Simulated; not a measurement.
**FeCo: strain energy, fitted**

FeCo, Pm-3m, a = 2.845 Å. The structure is a Materials Project entry; whether it is the stable form wasn't checked. The program: PBE, PAW, 420 eV, Γ-centred 14×14×14 mesh on 2 atoms, Gaussian smearing 0.10 eV; collinear spin, largest moment 2.8 μB. Series: biaxial strain in the a-b plane, c and atoms relaxed; x is the strain in per cent. y is the free energy over the unstrained cell, V0 = 11.513 Å³/atom.

| x (%) | y (meV/atom) |
| --- | --- |
| -2.0 | ? |
| -1.0 | 1.85 |
| 0.0 | 0.00 |
| 1.0 | 1.87 |
| 2.0 | 7.43 |
| 3.0 | 16.56 |

Fit y = c2 x² + c3 x³ to the other rows, turn c2 into a modulus, and predict the missing energy.

Least squares on the rows shown. y = 1.8708 x² − 0.0099286 x³. In eV per unit strain² c2 is 18.71; M is the biaxial modulus (E = M V0 ε²): 18.71 × 160.2 / (11.513) = 260 GPa. At x = -2.0 the fit asked for gives 7.56 meV/atom. The run gave 7.20 meV/atom, so the fit is 0.36 meV/atom too high, 2.2 % of the span of the series, against an rms of 0.02 meV/atom on the fitted rows. The row lies outside the fitted range. With a term in x⁴ added, a fit to the same known rows predicts 7.31 meV/atom, so most of the miss is curvature that the known rows already hold.

Only parallel moments were tried here.

1 further run of this set didn't finish or converge.

Wall-clock times with 2 atoms in the input, where recorded: PBE single point, 21 s; PBE cell relaxation (5 runs), 1.8 to 3 min each. They ran on one thread (processor not recorded). Each time covers all that its run computed. The program was a development build.
